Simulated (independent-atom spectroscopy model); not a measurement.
## Microprobe k-ratios of Pd₃Pb₂Se₂

Material: Pd₃Pb₂Se₂, density 9.68 g/cm³ (from a DFT-relaxed cell). k-ratios are calculated against notional pure-element standards by Monte Carlo with 8000 tracks; absorption is included, secondary fluorescence is not, and H to Be give no line.

Input settings:

```yaml
task: "epma"
elements: ["Pd", "Pb", "Se"]
counts: [3, 2, 2]
density: 9.68   # g/cm^3
beam_energy: 10.0   # keV
take_off_angle: 40   # deg
```

Beam 10 keV at normal incidence, take-off angle 40°.

```csv
line,mass share (%),k-ratio,k / mass fraction,escaping fraction,mean depth (nm)
Pd Lα,35.8,0.342,0.96,0.84,86
Pb Mα,46.5,0.408,0.88,0.87,91
Se Lα,17.7,0.158,0.89,0.70,98
```

Run: 0.43 s of CPU time on 1 thread of Intel(R) Xeon(R) Processor @ 2.60GHz (shared host), peak memory 0.87 GiB. The time includes the standards where they had not yet been cached.
